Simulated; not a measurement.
# GeAs: a relaxation, part 2 of 2

Aim: relax the cell and atoms of GeAs.

DFT LDA, scalar-relativistic, plane waves, PAW. Earlier steps stand in the parts before.

### 4 The relaxation

The input, input.yaml:

```yaml
crystal:
  lattice:
    - [-1.8300044292, 1.8300044292, 2.9145838819]
    - [1.8300044292, -1.8300044292, 2.9145838819]
    - [1.8300044292, 1.8300044292, -2.9145838819]
  atoms:
    - { symbol: Ge, position: [-0.0052337955, -0.0052337955, 0.0] }
    - { symbol: As, position: [0.4192337955, 0.4192337955, 0.0] }
basis:
  ecutwfc: 420
kpoints:
  mp_grid: { grid: [16, 16, 16] }
hamiltonian:
  xc: lda
scf:
  occupations: { method: gaussian, width: 0.1 }
output:
  forces: true
  stress: true
  eigenvalues: true
relax:
  adjacent_minimum: "off"
  f_tol: 0.005
  max_steps: 80
  cell: { stress_tol: 0.05 }
```

Output:

```text
Warning: RAYON_NUM_THREADS=1 ignored (pool sized by the plan → 1); use --threads N
Engine: dft, aarch64-unknown-linux-gnu
Pseudopotentials: kind: paw
Pseudopotential: Ge, paw, valence charge 14, recommended cutoff 420 eV (normal), Ge.paw
Pseudopotential: As, paw, valence charge 15, recommended cutoff 420 eV (normal), As.paw
Functional definition: SPW92
  exchange = slater_x
  correlation = pw_c
Crystal: 2 atoms, lattice volume = 39.043 Å³
Basis set: ecut = 420 eV, 781 PW (Γ)
Bands: 19, of which v1, the nominal top of the filled ones, is band 15 counted from 1 (14 counted from 0)
Symmetry: 8 space group operations
Space group: I4mm (ITA 107), of the structure as read, at distance tolerance 3.4e-5 Å
k-points: 349 of 4096 (time reversal used)
Non-local potential: Ge, projectors of the file, l = 0: 2, l = 1: 2, l = 2: 3, l = 3: 1
Non-local potential: As, projectors of the file, l = 0: 2, l = 1: 2, l = 2: 3, l = 3: 1
PAW form: soft (Blöchl's): semilocal exchange-correlation on the pseudo side does not see the compensation charge
PAW frozen core: Ge, regenerated for the run's functional, and the local potential with it (the file was generated under x = pbe(κ = 0.804, μ = 0.2195149727645171), c = pbe(β = 0.06672455060314922))
PAW frozen core: As, regenerated for the run's functional, and the local potential with it (the file was generated under x = pbe(κ = 0.804, μ = 0.2195149727645171), c = pbe(β = 0.06672455060314922))
PAW one-centre angular grid: Ge, 590 points (default); XC on 64 Gauss nodes
PAW one-centre angular grid: As, 590 points (default); XC on 64 Gauss nodes
Initial density: superposition of atomic densities (neutral atoms: chi_scale 0, normalization atom), corrected by the library's trained network
Initial wavefunctions: pseudopotential atomic-orbital guess
Functional: x = slater, c = lda
SCF iter   1: F=—  HF=-8989.345321 eV  |F-HF|=—  |Δ(HF+E_count)|=         —  Δρ=4.87e-3  dr2=4.41e-3  ethr=1.77e-3  ⟨swp⟩=5.2  Hψ=30724  notcnv=0
preconditioner: auto → Kerker (q_TF=auto, 2.596 Å⁻¹)  [metal: Δε(μ)=0.011 eV  Ē_g=20.784 eV  σ=0.100 eV  W_gap=0.06  n_scr=14 (ndim 8)  ℏωp=25.9 eV  f_vac=0.000  D(μ)=0.55/eV (n_scr^D=0)]
SCF iter   2: F=—  HF=-8989.343173 eV  |F-HF|=—  |Δ(HF+E_count)|=   2.15e-3  Δρ=2.83e-3  dr2=1.85e-3  ethr=1.52e-5  ⟨swp⟩=2.1  Hψ=13212  notcnv=0
SCF iter   3: F=—  HF=-8989.342630 eV  |F-HF|=—  |Δ(HF+E_count)|=   5.42e-4  Δρ=6.73e-4  dr2=1.62e-4  ethr=6.39e-6  ⟨swp⟩=1.2  Hψ=6589  notcnv=0
SCF iter   4: F=—  HF=-8989.342563 eV  |F-HF|=—  |Δ(HF+E_count)|=   6.72e-5  Δρ=1.76e-4  dr2=8.06e-6  ethr=5.59e-7  ⟨swp⟩=2.1  Hψ=11423  notcnv=0
SCF iter   5: F=—  HF=-8989.342561 eV  |F-HF|=—  |Δ(HF+E_count)|=   2.70e-6  Δρ=3.93e-5  dr2=7.13e-7  ethr=2.78e-8  ⟨swp⟩=2.0  Hψ=11571  notcnv=0
SCF iter   6: F=—  HF=-8989.342560 eV  |F-HF|=—  |Δ(HF+E_count)|=   7.97e-7  Δρ=2.33e-5  dr2=1.30e-7  ethr=3.45e-10  ⟨swp⟩=5.9  Hψ=30590  notcnv=0
SCF iter   7: F=-8989.342560 eV  HF=-8989.342560 eV  |F-HF|=6.52e-8  |Δ(HF+E_count)|=   3.90e-9  Δρ=1.12e-5  dr2=2.43e-8  ethr=3.45e-10  ⟨swp⟩=4.0  Hψ=21939  notcnv=0
SCF 1 converged in 7 iterations: F = -8989.342560 eV  dr2 = 2.43e-8
relax step   1: F+E_penalty+E_count = -8989.34255967 eV  Δ(F+E_penalty+E_count) = +0.000e0 eV  max|allowed force component| = 2.430e-2 eV/Å  Δτ_max = 0.0000 Å  P = -0.184 GPa  Ω = 39.043 Å³  (7 SCF iters, dr2 threshold 1.00e-7 eV, accepted)
Crystal: 2 atoms, lattice volume = 38.950 Å³
Basis set: ecut = 420 eV, 765 PW (Γ)
Initial density: handed on by an earlier stage of this run
Initial wavefunctions: those handed on with the density
iter 1 solved again at ethr=5.14e-8 eV; its pass at ethr=3.10e-3 eV (dr2=1.49e-5 eV) is discarded
SCF iter   1: F=—  HF=-8989.342752 eV  |F-HF|=—  |Δ(HF+E_count)|=         —  Δρ=2.14e-4  dr2=2.13e-5  ethr=5.14e-8  ⟨swp⟩=2.0  Hψ=35369  notcnv=0
preconditioner: auto → Kerker (q_TF=auto, 2.597 Å⁻¹)  [metal: Δε(μ)=0.023 eV  Ē_g=20.798 eV  σ=0.100 eV  W_gap=0.13  n_scr=14 (ndim 8)  ℏωp=25.9 eV  f_vac=0.000  D(μ)=0.54/eV (n_scr^D=0)]
SCF iter   2: F=—  HF=-8989.342748 eV  |F-HF|=—  |Δ(HF+E_count)|=   4.39e-6  Δρ=1.39e-4  dr2=9.70e-6  ethr=5.14e-8  ⟨swp⟩=1.0  Hψ=6631  notcnv=0
SCF iter   3: F=—  HF=-8989.342745 eV  |F-HF|=—  |Δ(HF+E_count)|=   3.46e-6  Δρ=3.08e-5  dr2=4.96e-7  ethr=3.35e-8  ⟨swp⟩=2.0  Hψ=8223  notcnv=0
SCF iter   4: F=-8989.342744 eV  HF=-8989.342744 eV  |F-HF|=2.13e-8  |Δ(HF+E_count)|=   3.76e-7  Δρ=1.65e-5  dr2=1.23e-7  ethr=6.90e-10  ⟨swp⟩=5.0  Hψ=30073  notcnv=0
SCF 2 converged in 4 iterations: F = -8989.342744 eV  dr2 = 1.23e-7
relax step   2: F+E_penalty+E_count = -8989.34274411 eV  Δ(F+E_penalty+E_count) = -1.844e-4 eV  max|allowed force component| = 5.104e-3 eV/Å  Δτ_max = 0.0002 Å  P = +0.051 GPa  Ω = 38.950 Å³  energy of the carried Pulay correction = +1.974e-5 eV  (4 SCF iters, dr2 threshold 2.00e-7 eV, accepted)
Crystal: 2 atoms, lattice volume = 38.960 Å³
iter 1 solved again at ethr=2.10e-9 eV; its pass at ethr=3.10e-3 eV (dr2=6.08e-7 eV) is discarded
SCF iter   1: F=—  HF=-8989.342751 eV  |F-HF|=—  |Δ(HF+E_count)|=         —  Δρ=5.54e-5  dr2=8.54e-7  ethr=2.10e-9  ⟨swp⟩=2.8  Hψ=35686  notcnv=0
preconditioner: auto → Kerker (q_TF=auto, 2.597 Å⁻¹)  [metal: Δε(μ)=0.030 eV  Ē_g=20.795 eV  σ=0.100 eV  W_gap=0.16  n_scr=14 (ndim 8)  ℏωp=25.9 eV  f_vac=0.000  D(μ)=0.54/eV (n_scr^D=0)]
SCF iter   2: F=—  HF=-8989.342751 eV  |F-HF|=—  |Δ(HF+E_count)|=   1.40e-7  Δρ=3.34e-5  dr2=3.57e-7  ethr=2.10e-9  ⟨swp⟩=1.0  Hψ=6631  notcnv=0
SCF iter   3: F=—  HF=-8989.342751 eV  |F-HF|=—  |Δ(HF+E_count)|=   1.05e-7  Δρ=6.02e-6  dr2=1.62e-8  ethr=1.23e-9  ⟨swp⟩=2.0  Hψ=8192  notcnv=0
SCF iter   4: F=-8989.342751 eV  HF=-8989.342751 eV  |F-HF|=1.58e-9  |Δ(HF+E_count)|=   1.20e-8  Δρ=3.15e-6  dr2=4.56e-9  ethr=4.37e-11  ⟨swp⟩=4.0  Hψ=22874  notcnv=0
SCF 3 converged in 4 iterations: F = -8989.342751 eV  dr2 = 4.56e-9
relax step   3: F+E_penalty+E_count = -8989.34275089 eV  Δ(F+E_penalty+E_count) = -6.781e-6 eV  max|allowed force component| = 1.779e-3 eV/Å  Δτ_max = 0.0006 Å  P = +0.009 GPa  Ω = 38.960 Å³  energy of the carried Pulay correction = +1.762e-5 eV  (4 SCF iters, dr2 threshold 1.27e-8 eV, accepted)
Initial wavefunctions: pseudopotential atomic-orbital guess (no wavefunctions were taken with the density)
iter 1 solved again at ethr=6.04e-8 eV; its pass at ethr=3.10e-3 eV (dr2=1.75e-5 eV) is discarded
SCF iter   1: F=—  HF=-8989.342732 eV  |F-HF|=—  |Δ(HF+E_count)|=         —  Δρ=3.76e-6  dr2=5.31e-9  ethr=6.04e-8  ⟨swp⟩=2.8  Hψ=45414  notcnv=0
SCF iter   2: F=—  HF=-8989.342733 eV  |F-HF|=—  |Δ(HF+E_count)|=   2.73e-7  Δρ=2.57e-6  dr2=3.02e-9  ethr=1.83e-11  ⟨swp⟩=2.0  Hψ=11689  notcnv=0
SCF iter   3: F=—  HF=-8989.342733 eV  |F-HF|=—  |Δ(HF+E_count)|=  7.59e-10  Δρ=1.06e-6  dr2=7.17e-10  ethr=1.04e-11  ⟨swp⟩=1.9  Hψ=9453  notcnv=0
SCF iter   4: F=—  HF=-8989.342733 eV  |F-HF|=—  |Δ(HF+E_count)|=  2.29e-10  Δρ=3.49e-7  dr2=5.27e-11  ethr=2.47e-12  ⟨swp⟩=2.0  Hψ=11698  notcnv=0
SCF iter   5: F=-8989.342733 eV  HF=-8989.342733 eV  |F-HF|=3.64e-12  |Δ(HF+E_count)|=  2.55e-11  Δρ=1.46e-7  dr2=6.32e-12  ethr=1.00e-12  ⟨swp⟩=5.0  Hψ=27818  notcnv=0
SCF 4 converged in 5 iterations: F = -8989.342733 eV  dr2 = 6.32e-12
relax step   4: F+E_penalty+E_count = -8989.34273257 eV  Δ(F+E_penalty+E_count) = +1.832e-5 eV  max|allowed force component| = 1.772e-3 eV/Å  Δτ_max = 0.0000 Å  P = +0.009 GPa  Ω = 38.960 Å³  stress off target by 1.69e-2 GPa  SCF on the basis re-selected at this cell (its energy is not comparable with the rows above)  (5 SCF iters)
basis re-selected at this cell: Δ(F+E_penalty+E_count) = +1.832e-5 eV, ΔP = +0.000 GPa vs the last step (what re-selecting the basis moved, of the pressure what is left beyond the Pulay correction that the steps carried, after the strain that the cell walked since its last selection, with what the two solves' SCF thresholds leave and, on support functions, any second-order correction that the steps lacked; it is no measure of the basis error at this ecutwfc). This SCF's stress stands 1.69e-2 GPa from its target on what of the cell is left free (relax.cell.stress_tol is 5.00e-2 GPa) and its largest allowed force component is 1.77e-3 eV/Å (relax.f_tol is 5.00e-3 eV/Å): within both
SCF converged after 5 iterations
Free energy (F): -8989.342733 eV
Harris-Foulkes:  -8989.342733 eV  (|F-HF|=3.64e-12)
Internal energy: -8989.340032 eV  (E = F + TS)
E sigma→0 (E₀):  -8989.341382 eV
Entropy (-TS):   -0.002701 eV (-1.350 meV/atom)
Fermi energy:    10.777122 eV
--- Per-component energies (eV) ---
  E_band       = -344.950509
  E_kinetic    = 216.171691
  E_local      = -3816.516771  (includes V_loc(G=0)·N_el)
  E_nonlocal   = -245.307576
  E_hartree    = 1866.527613
  E_xc         = -155.123960
  E_vxc        = -145.879872  (∫ρ·V_xc dr)
  E_paw        = -3693.055855  (= ΣΔE_a)
  E_vpaw       = -86.473550  (= ΣTr[D̂ρ^β])
  E_aug_tail   = 0.000333  (compensation charges beyond the density's cutoff)
  E_ewald      = -3166.019063
  E_core_change = 3.983556  (= ΣΔE_core)
  E_smearing   = -0.002701  (= −TS)
  E_closure    = 0.000000  (closes the sum)
  Σ components = -8989.342733   (vs F -8989.342733, Δ=0.00e0)
--- Forces (eV/Å), atoms counted from 1 ---
  atom   1  Ge    -0.00000000    -0.00000000    -0.00177164
  atom   2  As     0.00000000    -0.00000000     0.00177147
  max |Σ_I F_I| component: 1.73e-7 eV/Å
--- Stress (GPa, compression-positive) ---
        0.005412      -0.000000      -0.000000
       -0.000000       0.005412       0.000000
       -0.000000      -0.000000       0.016930
  P = ⅓ Tr σ = 0.0093 GPa (0.093 kbar)
--- Band table (eV; the first three rows and the last of 349) ---
  k-point 0: bands = ["-24.9830", "-24.9779", "-24.9584", "-24.9558", "-24.9558", "-13.9519", "-13.9487", "-13.9480", "-13.9332", "-13.9332", "-3.5012", "8.3684", "9.6741", "9.6741", "10.2238", "14.3753", "15.6499", "15.6499", "16.7814"]
  k-point 1: bands = ["-24.9831", "-24.9777", "-24.9583", "-24.9559", "-24.9558", "-13.9527", "-13.9480", "-13.9478", "-13.9334", "-13.9329", "-3.4220", "7.5998", "9.4767", "10.0305", "10.6080", "14.4286", "15.4335", "15.4620", "17.1481"]
  k-point 2: bands = ["-24.9832", "-24.9770", "-24.9580", "-24.9560", "-24.9556", "-13.9550", "-13.9469", "-13.9459", "-13.9341", "-13.9320", "-3.1852", "6.5686", "8.9863", "9.5570", "12.0627", "14.2399", "14.7347", "14.9995", "18.0719"]
  k-point 348: bands = ["-24.9822", "-24.9786", "-24.9590", "-24.9533", "-24.9533", "-13.9618", "-13.9518", "-13.9492", "-13.9238", "-13.9238", "-0.9849", "2.7802", "7.0799", "7.6929", "7.6929", "13.9916", "19.4424", "19.4424", "20.4263"]
--- Relaxed structure (3 steps of the walk, 3 accepted, 1 SCFs on fresh bases) ---
  F+E_penalty+E_count = -8989.34273257 eV   max|allowed force component| = 1.772e-3 eV/Å   (the final SCF, on the basis selected at the relaxed cell)
  cell:  # Å, volume = 38.9598 Å³
    - [-1.8272784833228979, 1.8272784833228979, 2.9170739517682187]
    - [1.8272784833228979, -1.8272784833228979, 2.9170739517682187]
    - [1.8272784833228979, 1.8272784833228979, -2.9170739517682187]
  atoms:
    - { symbol: Ge, position: [-0.005306012449671864, -0.005306012449671864, -5.631569851526446e-35] }
    - { symbol: As, position: [0.41930601244967186, 0.41930601244967186, -1.6861580438408152e-34] }
```

Wall time 2.2 min (1 thread of an Arm CPU, shared host); peak memory 0.56 GiB.

The steps of the relaxation:

```csv
step,energy from step 1 (eV/cell),largest force component (eV/Å),pressure (GPa),volume (Å³)
1,0.0000,0.0243,-0.18,39.04
2,-0.0002,0.0051,0.05,38.95
3,-0.0002,0.0018,0.01,38.96
4,-0.0002,0.0018,0.01,38.96
```

Step 1 is the start. Step 4 repeats the geometry before it on a plane-wave basis chosen anew for that cell, so its energy need not be comparable with the rows above.

Lengths and angles in the start's conventional setting:

|  | before | after | change |
| --- | --- | --- | --- |
| a (Å) | 3.660 | 3.655 | -0.1 % |
| b (Å) | 3.660 | 3.655 | -0.1 % |
| c (Å) | 5.829 | 5.834 | +0.1 % |
| volume (Å³/atom) | 19.52 | 19.48 | -0.2 % |
| shortest distance (Å) | 2.474 | 2.477 | +0.1 % |
| space group (0.01 Å) | I4mm | I4mm | same |

The run keeps the 8 symmetry operations of the start, so it could not have lowered the symmetry.

### 5 Results

This closing draws on all 2 parts. Changes of volume or cell count from the first structure of part 1.

```
                                                               quantity                                                                      value
                                            relaxed cell (conventional)  a = 3.655 Å, b = 3.655 Å, c = 5.834 Å, α = 90.00°, β = 90.00°, γ = 90.00°
                                                   space group (0.01 Å)                                                             I4mm (No. 107)
                                                                 volume                                                              19.48 Å³/atom
formation energy (elements from runs with the same settings, not shown)                                                              +0.02 eV/atom
                                                        gap on the mesh                                                               none (metal)
```

**Reading.** Relaxation lowered the volume by 3.2 %. LDA usually gives cells that are too small.
